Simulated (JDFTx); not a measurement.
# CuO (Tenorite) (C2/c) in JDFTx: settings compared

One crystal, CuO (Tenorite), is run at these levels: PBEsol, r2SCAN; tasks: band structure.

Everything below comes from runs of JDFTx 1.7.0 (patched build). Logs are shortened: lines on timing, memory, paths and dates and some standing lists are left out, and cuts for length are marked. The log counts tension as positive stress, the text compression.

## (1) Starting point

Symmetry: C2/c, No. 15, monoclinic system. The conventional cell has a = 4.684 Å, b = 3.423 Å, c = 5.129 Å, α = 90.00°, β = 99.54°, γ = 90.00°. Cu (site symmetry -1) is surrounded by 4 O at 1.95 to 1.96 Å. Around O (site symmetry 2) lie 4 Cu at 1.95 to 1.96 Å.

## (2) Band structure, PBEsol

bands.in reads:

```
lattice \
    4.4254551250     4.4254551250    -1.6063190351 \
   -3.2338883171     3.2338883171     0.0000000000 \
    0.0000000000     0.0000000000     9.5579879301
coords-type Lattice
ion Cu     0.5000000000     0.0000000000     0.5000000000 1
ion Cu     0.0000000000     0.5000000000     0.0000000000 1
ion O      0.4184000000     0.5816000000     0.7500000000 1
ion O      0.5816000000     0.4184000000     0.2500000000 1

ion-species pseudo/Cu.upf
ion-species pseudo/O.upf
elec-cutoff 46 368
elec-ex-corr gga-PBEsol
elec-smearing Fermi 0.0018374661
elec-n-bands 33
electronic-minimize nIterations 30 energyDiffThreshold 1e-06
davidson-band-ratio 1.3
forces-output-coords Cartesian
include path.kpoints
symmetries none
fix-electron-density run.$VAR

dump-name bands.$VAR
dump End Ecomponents EigStats BandEigs Kpoints Forces
```

path.kpoints reads:

```
kpoint +0.0000000000 +0.0000000000 +0.0000000000 0.020000000000
kpoint -0.0833333333 -0.0833333333 +0.0000000000 0.020000000000
kpoint -0.1666666667 -0.1666666667 +0.0000000000 0.020000000000
kpoint -0.2500000000 -0.2500000000 +0.0000000000 0.020000000000
kpoint -0.3333333333 -0.3333333333 +0.0000000000 0.020000000000
kpoint -0.4166666667 -0.4166666667 +0.0000000000 0.020000000000
kpoint -0.5000000000 -0.5000000000 +0.0000000000 0.020000000000
kpoint -0.5247847702 -0.5247847702 +0.3275098836 0.020000000000
kpoint -0.5000000000 -0.5000000000 +0.5000000000 0.020000000000
kpoint -0.5667537928 -0.4332462072 +0.5000000000 0.020000000000
kpoint -0.6335075857 -0.3664924143 +0.5000000000 0.020000000000
kpoint -0.3664924143 +0.3664924143 +0.5000000000 0.020000000000
kpoint -0.3141363551 +0.3141363551 +0.5000000000 0.020000000000
kpoint -0.2617802959 +0.2617802959 +0.5000000000 0.020000000000
kpoint -0.2094242367 +0.2094242367 +0.5000000000 0.020000000000
kpoint -0.1570681776 +0.1570681776 +0.5000000000 0.020000000000
kpoint -0.1047121184 +0.1047121184 +0.5000000000 0.020000000000
kpoint -0.0523560592 +0.0523560592 +0.5000000000 0.020000000000
kpoint +0.0000000000 +0.0000000000 +0.5000000000 0.020000000000
kpoint -0.0792025383 -0.0792025383 +0.5287483527 0.020000000000
kpoint -0.1584050766 -0.1584050766 +0.5574967055 0.020000000000
kpoint -0.2376076149 -0.2376076149 +0.5862450582 0.020000000000
kpoint -0.3168101532 -0.3168101532 +0.6149934109 0.020000000000
kpoint -0.3960126915 -0.3960126915 +0.6437417636 0.020000000000
kpoint -0.4752152298 -0.4752152298 +0.6724901164 0.020000000000
kpoint -0.5000000000 -0.5000000000 +0.0000000000 0.020000000000
kpoint -0.6127316330 -0.3872683670 +0.0000000000 0.020000000000
kpoint -0.3872683670 +0.3872683670 +0.0000000000 0.020000000000
kpoint -0.3388598211 +0.3388598211 +0.0000000000 0.020000000000
kpoint -0.2904512753 +0.2904512753 +0.0000000000 0.020000000000
kpoint -0.2420427294 +0.2420427294 +0.0000000000 0.020000000000
kpoint -0.1936341835 +0.1936341835 +0.0000000000 0.020000000000
kpoint -0.1452256376 +0.1452256376 +0.0000000000 0.020000000000
kpoint -0.0968170918 +0.0968170918 +0.0000000000 0.020000000000
kpoint -0.0484085459 +0.0484085459 +0.0000000000 0.020000000000
kpoint +0.0000000000 +0.0000000000 +0.0000000000 0.020000000000
kpoint -0.0833333333 +0.0000000000 +0.0000000000 0.020000000000
kpoint -0.1666666667 +0.0000000000 +0.0000000000 0.020000000000
kpoint -0.2500000000 +0.0000000000 +0.0000000000 0.020000000000
kpoint -0.3333333333 +0.0000000000 +0.0000000000 0.020000000000
kpoint -0.4166666667 +0.0000000000 +0.0000000000 0.020000000000
kpoint -0.5000000000 +0.0000000000 +0.0000000000 0.020000000000
kpoint -0.5000000000 +0.0000000000 +0.5000000000 0.020000000000
kpoint -0.4285714286 +0.0000000000 +0.4285714286 0.020000000000
kpoint -0.3571428571 +0.0000000000 +0.3571428571 0.020000000000
kpoint -0.2857142857 +0.0000000000 +0.2857142857 0.020000000000
kpoint -0.2142857143 +0.0000000000 +0.2142857143 0.020000000000
kpoint -0.1428571429 +0.0000000000 +0.1428571429 0.020000000000
kpoint -0.0714285714 +0.0000000000 +0.0714285714 0.020000000000
kpoint +0.0000000000 +0.0000000000 +0.0000000000 0.020000000000
```

Potentials or basis: PseudoDojo-SR-PBEsol-0.4.1-standard with smoothed tails.

On the command line:

```console
jdftx -c 1 -i bands.in -o bands.out
```

Log:

```text
*************** JDFTx 1.7.0 (patched build) ***************

Input parsed successfully to the following command list (including defaults):
[... the input with its defaults ...]

---------- Initializing the Grid ----------
R =
[      4.42546      4.42546     -1.60632  ]
[     -3.23389      3.23389            0  ]
[            0            0      9.55799  ]
unit cell volume = 273.577
G =
[   0.709891   -0.97146   0.119305  ]
[   0.709891    0.97146   0.119305  ]
[         -0          0   0.657375  ]
Minimum fftbox size, Smin = [  48  48  84  ]
Chosen fftbox size, S = [  48  48  84  ]

---------- Initializing tighter grid for wavefunction operations ----------
R =
[      4.42546      4.42546     -1.60632  ]
[     -3.23389      3.23389            0  ]
[            0            0      9.55799  ]
unit cell volume = 273.577
G =
[   0.709891   -0.97146   0.119305  ]
[   0.709891    0.97146   0.119305  ]
[         -0          0   0.657375  ]
Minimum fftbox size, Smin = [  36  36  60  ]
Chosen fftbox size, S = [  36  36  60  ]

---------- Exchange Correlation functional ----------
Initalized PBEsol GGA exchange.
Initalized PBEsol GGA correlation.

---------- Setting up pseudopotentials ----------
Width of ionic core gaussian charges (only for fluid interactions / plotting) set to 0

Reading pseudopotential file 'pseudo/Cu.upf':
  'Cu' pseudopotential, 'PBESOL' functional
  Generated using ONCVPSP code by D. R. Hamann
  19 valence electrons, 4 orbitals, 6 projectors, 1001 radial grid points, with lMax = 2
    3S    l: 0   occupation:  2.0   eigenvalue: -4.204292
    3P    l: 1   occupation:  6.0   eigenvalue: -2.645923
    3D    l: 2   occupation: 10.0   eigenvalue: -0.185942
    4S    l: 0   occupation:  1.0   eigenvalue: -0.169360
  Core radius for overlap checks: 1.70 bohrs.

Reading pseudopotential file 'pseudo/O.upf':
  'O' pseudopotential, 'PBESOL' functional
  Generated using ONCVPSP code by D. R. Hamann
  6 valence electrons, 2 orbitals, 5 projectors, 936 radial grid points, with lMax = 2
    2S    l: 0   occupation:  2.0   eigenvalue: -0.874950
    2P    l: 1   occupation:  4.0   eigenvalue: -0.329796
  Core radius for overlap checks: 1.39 bohrs.

Initialized 2 species with 4 total atoms.

Folded 50 k-points by 1x1x1 to 50 k-points.

---------- Setting up k-points, bands, fillings ----------
No reducable k-points.
Computing the number of bands and number of electrons
Calculating initial fillings.
nElectrons:  50.000000   nBands: 33   nStates: 50

----- Setting up reduced wavefunction bases (one per k-point) -----
average nbasis = 4079.140 , ideal nbasis = 4076.713

---------- Setting up ewald sum ----------
Optimum gaussian width for ewald sums = 2.056963 bohr.
Real space sum over 1089 unit cells with max indices [  5  5  4  ]
Reciprocal space sum over 3211 terms with max indices [  6  6  9  ]

---------- Allocating electronic variables ----------
Reading n from file 'run.n' ... done
Initializing wave functions:  linear combination of atomic orbitals
Note: number of bands (33) exceeds available atomic orbitals (28)

----------- Band structure minimization -------------
Minimization will be done independently for each quantum number.

---- Minimization of quantum number:     0  [ +0.0000000 +0.0000000 +0.0000000 ]  0.040000000 ----
BandDavidson: Iter:   0  Eband: -0.321919667160502
BandDavidson: Iter:   1  Eband: -0.343901657832880  dEband: -2.198199e-02
BandDavidson: Iter:   2  Eband: -0.350970705020150  dEband: -7.069047e-03
BandDavidson: Iter:   3  Eband: -0.353162753613314  dEband: -2.192049e-03
[... 611 lines of inner loops ...]
BandDavidson: Iter:   9  Eband: -0.354211221368227  dEband: -2.587859e-06
BandDavidson: Iter:  10  Eband: -0.354211941015820  dEband: -7.196476e-07
BandDavidson: Converged (dEband<1.000000e-06)
	FillingsUpdate:  mu: +0.458419121  nElectrons: 50.000000
WARNING: these k-points are no uniform mesh, so that mu and the fillings of partly filled bands are only those of these points: take mu from the calculation that made the density or potential.

Dumping 'bands.eigStats' ...
	eMin: -3.667142 at state 49 ( [ +0.000000 +0.000000 +0.000000 ] spin 0 )
	HOMO: +0.456818 at state 37 ( [ -0.166667 +0.000000 +0.000000 ] spin 0 )
	mu  : +0.458419
	LUMO: +0.460771 at state 47 ( [ -0.142857 +0.000000 +0.142857 ] spin 0 )
	eMax: +1.089109 at state 17 ( [ -0.052356 +0.052356 +0.500000 ] spin 0 )
	HOMO-LUMO gap: +0.003953
	Optical gap  : +0.009409 at state 41 ( [ +0.500000 +0.000000 +0.000000 ] spin 0 )
Done!
[note: mu, HOMO and LUMO in a band run belong to the points of the path alone and aren't those of the crystal]
```

Wall time 59 s (1 thread of Intel Xeon Platinum 8259CL at 2.50GHz (Skylake/Cascade Lake), shared host); peak memory 0.18 GiB.

Results:

| Property | Result |
| --- | --- |
| Band gap along the path | none (metal or under the smearing width) |

Levels at the corners of the path, in eV from the Fermi level:
```tsv
point	band 23	band 24	band 25	band 26	band 27	band 28
Γ	-2.09	-1.60	0.20	0.92	1.61	5.83
Y	-1.67	-1.14	-0.62	1.04	3.15	6.92
F	-1.31	-1.25	-0.66	0.15	4.07	5.99
L	-1.24	-1.24	-0.45	-0.45	5.05	5.05
I	-1.43	-1.43	-0.31	-0.31	5.69	5.69
I1	-1.43	-1.43	-0.31	-0.31	5.69	5.69
Z	-1.48	-1.48	0.21	0.21	3.81	3.81
F1	-1.31	-1.25	-0.66	0.15	4.07	5.99
Y	-1.67	-1.14	-0.62	1.04	3.15	6.92
X1	-1.39	-1.31	-1.23	0.86	4.71	7.03
X	-1.39	-1.31	-1.23	0.86	4.71	7.03
Γ	-2.09	-1.60	0.20	0.92	1.61	5.83
N	-1.49	-1.34	-0.04	0.22	4.68	6.13
M	-1.67	-1.54	-0.09	0.73	4.94	6.40
Γ	-2.09	-1.60	0.20	0.92	1.61	5.83
```

Caveat: the k mesh is coarse (spacing up to 0.41 Å⁻¹), so the values aren't converged; the run has no spin polarisation; semilocal functionals often make such compounds metallic where correlation or magnetic order opens a gap, which also shifts bond lengths.

## (3) Band structure, r2SCAN

bands.in reads:

```
lattice \
    4.4254551250     4.4254551250    -1.6063190351 \
   -3.2338883171     3.2338883171     0.0000000000 \
    0.0000000000     0.0000000000     9.5579879301
coords-type Cartesian
ion Cu     1.4095680449    -1.6169441585     4.7789939651 1
ion Cu     2.2127275625     1.6169441585     0.0000000000 1
ion O      3.2207158487     0.5277705733     7.1684909476 1
ion O      4.0238753662    -0.5277705733     2.3894969825 1

ion-species pseudo/Cu.upf
ion-species pseudo/O.upf
elec-cutoff 50 400
elec-ex-corr mgga-x-r2scan mgga-c-r2scan
elec-smearing Fermi 0.0018374661
elec-n-bands 33
electronic-minimize nIterations 30 energyDiffThreshold 1e-06
davidson-band-ratio 1.3
forces-output-coords Cartesian
include path.kpoints
symmetries none
fix-electron-density run.$VAR

dump-name bands.$VAR
dump End Ecomponents EigStats BandEigs Kpoints Forces
```

path.kpoints is that of step 2.

Potentials or basis: SG15-PBE-1.2 with smoothed tails.

On the command line:

```console
jdftx -c 1 -i bands.in -o bands.out
```

Run time: 4.7 min. Hardware: 1 thread of Intel Xeon Platinum 8259CL at 2.50GHz (Skylake/Cascade Lake), shared host; peak memory 0.21 GiB.

These settings aren't checked as converged: the numbers below hold their error.

Results:

```
Band gap along the path : none (metal or under the smearing width)
```

Caveat: the k mesh is coarse (spacing up to 0.62 Å⁻¹), so the values aren't converged; the run has no spin polarisation; semilocal functionals often make such compounds metallic where correlation or magnetic order opens a gap, which also shifts bond lengths.
